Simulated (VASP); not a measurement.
# Si11C12 (a cell with a defect) in VASP: settings compared, part 3 of 3

VASP 6.6.1.

**6. Single point, PBEsol, collinear spin, ferromagnetic start**

Input file INCAR:

```
  PREC = Accurate
  ENCUT = 450
  EDIFF = 1E-5
  ISMEAR = 0
  SIGMA = 0.03
  LREAL = Auto
  LASPH = T
  NELM = 120
  ALGO = Normal
  ISIF = 2
  LWAVE = F
  LCHARG = F
  ISPIN = 2
  MAGMOM = 0 0 0 0 0 0 0 0 0 0 0 0.75 0.75 0.75 0 0 0 0 0 0.75 0 0 0
  LORBIT = 11
  GGA = PS
  NELECT = 93.0
  KPAR = 4
```

Input file KPOINTS:

```
Automatic mesh
0
Gamma
  2 3 3
```

Input file POSCAR:

```
Si11C12
1.0
    0.0000000000      6.5370000000      6.5370000000
    4.3580000000      0.0000000000      4.3580000000
    4.3580000000      4.3580000000      0.0000000000
Si C
11 12
Direct
    0.0000000000      0.0000000000      0.5000000000
    0.0000000000      0.5000000000      0.0000000000
    0.0000000000      0.5000000000      0.5000000000
    0.3333330000      0.0000000000      0.0000000000
    0.3333330000      0.0000000000      0.5000000000
    0.3333330000      0.5000000000      0.0000000000
    0.3333330000      0.5000000000      0.5000000000
    0.6666670000      0.0000000000      0.0000000000
    0.6666670000      0.0000000000      0.5000000000
    0.6666670000      0.5000000000      0.0000000000
    0.6666670000      0.5000000000      0.5000000000
    0.0833333333      0.1250000000      0.1250000000
    0.0833333333      0.1250000000      0.6250000000
    0.0833333333      0.6250000000      0.1250000000
    0.0833333333      0.6250000000      0.6250000000
    0.4166663333      0.1250000000      0.1250000000
    0.4166663333      0.1250000000      0.6250000000
    0.4166663333      0.6250000000      0.1250000000
    0.4166663333      0.6250000000      0.6250000000
    0.7500003333      0.1250000000      0.1250000000
    0.7500003333      0.1250000000      0.6250000000
    0.7500003333      0.6250000000      0.1250000000
    0.7500003333      0.6250000000      0.6250000000
```

Potentials or basis: VASP PAW PBE potentials, release 64 (Si, C).

Launch:

```sh
$ cat potpaw_PBE.64/Si/POTCAR potpaw_PBE.64/C/POTCAR > POTCAR
$ mpirun -np 4 vasp_std > vasp.out
```

OUTCAR:

```text
PREC = Accurate
   ENCUT = 450
   EDIFF = 1E-5
   ISMEAR = 0
   LREAL = Auto
   LASPH = T
   NELM = 120
   ISIF = 2
   ISPIN = 2
   LORBIT = 11
   GGA = PS
   NELECT = 93.0

 ion  position               nearest neighbor table
   1  0.000  0.000  0.500-  21 1.89  13 1.89  15 1.89  12 1.89   5 3.08   9 3.08   8 3.08  11 3.08
                             4 3.08   7 3.08   3 3.08   2 3.08   3 3.08   2 3.08
   2  0.000  0.500  0.000-  22 1.89  14 1.89  15 1.89  12 1.89   6 3.08  10 3.08   8 3.08  11 3.08
                             7 3.08   4 3.08   3 3.08   3 3.08   1 3.08   1 3.08
   3  0.000  0.500  0.500-  23 1.89  15 1.89  13 1.89  14 1.89   7 3.08  11 3.08  10 3.08   9 3.08
                             6 3.08   5 3.08   2 3.08   1 3.08   1 3.08   2 3.08
   4  0.333  0.000  0.000-  12 1.89  16 1.89  17 1.89  18 1.89   1 3.08   2 3.08   5 3.08   6 3.08
                             5 3.08   7 3.08   6 3.08   7 3.08   9 3.08  10 3.08   8 3.08
   5  0.333  0.000  0.500-  13 1.89  17 1.89  16 1.89  19 1.89   1 3.08   3 3.08   4 3.08   7 3.08
                             4 3.08   6 3.08   6 3.08   7 3.08   8 3.08  11 3.08   9 3.08
   6  0.333  0.500  0.000-  14 1.89  18 1.89  16 1.89  19 1.89   2 3.08   3 3.08   4 3.08   7 3.08
                             5 3.08   7 3.08   4 3.08   5 3.08  11 3.08   8 3.08  10 3.08
   7  0.333  0.500  0.500-  15 1.89  19 1.89  18 1.89  17 1.89   3 3.08   2 3.08   1 3.08   5 3.08
                             6 3.08   4 3.08   6 3.08   4 3.08   5 3.08  10 3.08   9 3.08  11 3.08
   8  0.667  0.000  0.000-  20 1.89  21 1.89  22 1.89  16 1.89   1 3.08   2 3.08   9 3.08   9 3.08
                            11 3.08  10 3.08  10 3.08  11 3.08   5 3.08   6 3.08   4 3.08
   9  0.667  0.000  0.500-  21 1.89  20 1.89  23 1.89  17 1.89   1 3.08   3 3.08  11 3.08   8 3.08
                            10 3.08   8 3.08  10 3.08  11 3.08   7 3.08   4 3.08   5 3.08
  10  0.667  0.500  0.000-  22 1.89  20 1.89  23 1.89  18 1.89   2 3.08   3 3.08  11 3.08   8 3.08
                             9 3.08  11 3.08   8 3.08   9 3.08   7 3.08   4 3.08   6 3.08
  11  0.667  0.500  0.500-  23 1.89  22 1.89  21 1.89  19 1.89   3 3.08   2 3.08   1 3.08   9 3.08
                             8 3.08  10 3.08  10 3.08   8 3.08   9 3.08   5 3.08   6 3.08   7 3.08
  12  0.083  0.125  0.125-   4 1.89   2 1.89   1 1.89
  13  0.083  0.125  0.625-   5 1.89   1 1.89   3 1.89
  14  0.083  0.625  0.125-   6 1.89   2 1.89   3 1.89
  15  0.083  0.625  0.625-   7 1.89   3 1.89   1 1.89   2 1.89
[... 1225 lines left out ...]
 [bands above 58 left out]

------------------------ aborting loop because EDIFF is reached ----------------------------------------

  FORCE on cell =-STRESS in cart. coord.  units (eV):
  Direction    XX          YY          ZZ          XY          YZ          ZX
  --------------------------------------------------------------------------------------
  -------------------------------------------------------------------------------------
  Total        7.8993407      7.6802700      7.6802700     -1.3999541      1.1518081     -1.3999571
  in kB       50.9704533     49.5569006     49.5569006     -9.0331960      7.4320354     -9.0332156
  external PRESSURE =      50.0280848 kB  Pullay stress =       0.0000000 kB

 VOLUME and BASIS-vectors are now :
 -----------------------------------------------------------------------------
  energy-cutoff  :      450.00
  volume of cell :      248.30
      direct lattice vectors                 reciprocal lattice vectors
     0.000000000  6.537000000  6.537000000    -0.076487685  0.076487685  0.076487685
     4.358000000  0.000000000  4.358000000     0.114731528 -0.114731528  0.114731528
     4.358000000  4.358000000  0.000000000     0.114731528  0.114731528 -0.114731528

 POSITION                                       TOTAL-FORCE (eV/Angst)
 -----------------------------------------------------------------------------------
      2.17900      2.17900      0.00000         0.030746      0.019343     -0.103148
      2.17900      0.00000      2.17900         0.030746     -0.103148      0.019343
      4.35800      2.17900      2.17900         0.073373     -0.004757     -0.004757
      0.00000      2.17900      2.17900         0.189447     -0.682556     -0.682556
      2.17900      4.35800      2.17900         0.667998     -0.193802     -0.628256
      2.17900      2.17900      4.35800         0.667998     -0.628256     -0.193802
[... 15 lines left out ...]
      3.26850      5.44750      7.62650         0.093772     -0.224797     -0.128776
      5.44750      7.62650      7.62650         0.270159     -0.138986     -0.138986
 -----------------------------------------------------------------------------------
    total drift:                               -0.004168      0.000451      0.000451

  FREE ENERGIE OF THE ION-ELECTRON SYSTEM (eV)
  ---------------------------------------------------
  free  energy   TOTEN  =      -169.3530405683 eV

  energy  without entropy=     -169.3515506193  energy(sigma->0) =     -169.35229559

 total charge

# of ion       s       p       d       tot
------------------------------------------
    1        0.712   0.979   0.000   1.691
    2        0.712   0.979   0.000   1.691
    3        0.712   0.979   0.000   1.691
    4        0.714   0.983   0.000   1.697
    5        0.712   0.983   0.000   1.695
    6        0.712   0.983   0.000   1.695
[... 15 lines left out ...]
   22        0.837   1.710   0.000   2.547
   23        0.837   1.710   0.000   2.547
--------------------------------------------------
tot         18.034  30.586   0.000  48.620

 magnetization (x)

# of ion       s       p       d       tot
------------------------------------------
    1       -0.000  -0.000   0.000  -0.001
    2       -0.000  -0.000   0.000  -0.001
    3       -0.001  -0.002   0.000  -0.002
    4        0.001   0.006   0.000   0.007
    5        0.000   0.001   0.000   0.002
    6        0.000   0.001   0.000   0.002
[... 15 lines left out ...]
   22       -0.000   0.004   0.000   0.004
   23       -0.000   0.002   0.000   0.002
--------------------------------------------------
tot          0.052   0.482   0.000   0.533
```

OSZICAR:

```text
N       E                     dE             d eps       ncg     rms          rms(c)
DAV:   1     0.268776509703E+03    0.26878E+03   -0.39421E+04  1920   0.125E+03
DAV:   2    -0.159955124539E+03   -0.42873E+03   -0.40946E+03  2432   0.231E+02
DAV:   3    -0.187260162295E+03   -0.27305E+02   -0.26949E+02  2296   0.577E+01
DAV:   4    -0.187941950810E+03   -0.68179E+00   -0.67941E+00  2376   0.979E+00
DAV:   5    -0.187961793701E+03   -0.19843E-01   -0.19827E-01  2360   0.162E+00    0.288E+01
DAV:   6    -0.170209311509E+03    0.17752E+02   -0.60586E+01  2180   0.223E+01    0.133E+01
DAV:   7    -0.169490940948E+03    0.71837E+00   -0.58002E+00  2400   0.768E+00    0.574E+00
DAV:   8    -0.169355694158E+03    0.13525E+00   -0.51063E-01  2284   0.276E+00    0.230E+00
DAV:   9    -0.169354053838E+03    0.16403E-02   -0.93025E-02  2232   0.121E+00    0.796E-01
DAV:  10    -0.169352834139E+03    0.12197E-02   -0.16947E-02  2384   0.496E-01    0.298E-01
DAV:  11    -0.169353086379E+03   -0.25224E-03   -0.84102E-03  2336   0.313E-01    0.173E-01
DAV:  12    -0.169353011423E+03    0.74955E-04   -0.14531E-03  2416   0.129E-01    0.104E-01
DAV:  13    -0.169353029146E+03   -0.17722E-04   -0.31061E-04  2224   0.660E-02    0.410E-02
DAV:  14    -0.169353039720E+03   -0.10574E-04   -0.63900E-05  2144   0.311E-02    0.169E-02
DAV:  15    -0.169353040568E+03   -0.84833E-06   -0.67014E-06  1176   0.115E-02
   1 F= -.16935304E+03 E0= -.16935230E+03  d E =-.148995E-02  mag=     1.0378
```

stdout:

```text
POSCAR found type information on POSCAR SiC
 POSCAR found :  2 types and      23 ions
 scaLAPACK will be used
 -----------------------------------------------------------------------------
|                                                                             |
|                                                                             |
|     You enforced a specific xc type in the INCAR file but a different       |
|     I HOPE YOU KNOW WHAT YOU ARE DOING!                                     |
|                                                                             |
 -----------------------------------------------------------------------------

 LDA part: xc-table for (Slater+PW92), standard interpolation
 POSCAR, INCAR and KPOINTS ok, starting setup
 FFT: planning ... GRIDC
 FFT: planning ... GRID_SOFT
 FFT: planning ... GRID
 WAVECAR not read
 entering main loop
 the old and the new charge density differ
 old charge density:    92.00000 new   93.00000
BRMIX: very serious problems
 the old and the new charge density differ
 old charge density:    92.00000 new   93.00000
BRMIX: very serious problems
 the old and the new charge density differ
 old charge density:    92.00000 new   93.00000
BRMIX: very serious problems
 the old and the new charge density differ
 old charge density:    92.00000 new   93.00000
    0.288E+01
```

It took 87 s on 4 MPI ranks of Intel Xeon 6975P-C (Granite Rapids), shared host; peak memory 0.55 GiB.

Results:

| Property | Result |
| --- | --- |
| Free energy | -169.3530 eV |
| Largest force | 1.786 eV/Å |
| Band gap on the k mesh | none (metal or under the smearing width) |
| Net moment | 1.04 μB per cell |
| Site moments | Si -0.00, +0.01, +0.00, -0.01; C +0.04, +0.08, +0.00, +0.03, +0.02, +0.26 μB |
| Valence electrons inside the program's atomic spheres | Si 1.69, 1.70; C 2.40, 2.54, 2.55, 2.41 |

Forces in eV/Å, atoms in the order of the input:
```
Si   0.031  0.019 -0.103
Si   0.031 -0.103  0.019
Si   0.073 -0.005 -0.005
Si   0.189 -0.683 -0.683
Si   0.668 -0.194 -0.628
Si   0.668 -0.628 -0.194
Si   0.142 -0.185 -0.185
Si  -0.040  0.910  0.910
Si  -0.824 -0.026  0.855
Si  -0.824  0.855 -0.026
Si  -0.185  0.145  0.145
C    0.824  0.874  0.874
C   -0.894 -0.809  0.870
C   -0.894  0.870 -0.809
C   -0.027  0.024  0.024
C   -0.281  0.232  0.232
C    0.024  0.063  0.043
C    0.024  0.043  0.063
C   -0.194  0.119  0.119
C    1.030 -1.031 -1.031
C    0.094 -0.129 -0.225
C    0.094 -0.225 -0.129
C    0.270 -0.139 -0.139
```

Caveat: the k mesh is coarse (spacing up to 0.42 Å⁻¹), so the values aren't converged; the cell is charged against a uniform background, so pressure and absolute levels hang on convention; the cutoff is under 1.25 times the usual one of these potentials, so pressure, stress and relaxed cells hold a basis-set (Pulay) error; the PAW data sets were made with another functional, which shifts forces and pressure a little.

**7. Overview**

| level | potentials or basis | fixed moment (μB) | cell | k mesh | grid for exact exchange (PRECFOCK) | screening parameter | mesh quality | moment (μB) | largest force (eV/Å) |
| --- | --- | --- | --- | --- | --- | --- | --- | --- | --- |
| LDA | VASP PAW LDA potentials, release 64 (Si, C) | 1 | P1, 10.8 Å³/atom | 2 × 3 × 3 | - | - | coarse | 1.00 | 0.19 |
| PBEsol | VASP PAW PBE potentials, release 64 (Si, C) | 1 | P1, 10.8 Å³/atom | 3 × 4 × 4 | - | - | not flagged | 1.00 | 0.07 |
| PBEsol | VASP PAW PBE potentials, release 64 (Si, C) | 3 | P1, 10.8 Å³/atom | 2 × 3 × 3 | - | - | coarse | 3.00 | 0.50 |
| HSE06 | VASP PAW PBE potentials, release 64 (Si, C) | 1 | P1, 10.8 Å³/atom | 2 × 2 × 2 | Fast | 0.2 1/A | coarse | 1.00 | 0.34 |
| PBEsol | VASP PAW PBE potentials, release 64 (Si, C) | - | Cm, 10.8 Å³/atom | 2 × 3 × 3 | - | - | coarse | 1.04 | 1.79 |

Alike in all rows: task single point; spin collinear, ferromagnetic start; cutoff (eV) 450; smearing gaussian 0.03 eV.

Caveats: some runs use coarse meshes; the cell is charged against a uniform background, so pressure and absolute levels hang on convention; the cutoff is under 1.25 times the usual one of these potentials, so pressure, stress and relaxed cells hold a basis-set (Pulay) error; the total moment is fixed, so each spin has its own Fermi level (some runs); the PAW data sets were made with another functional, which shifts forces and pressure a little (some runs).

Total energies depend on the potentials used, so only differences within one code and one set of settings carry meaning.
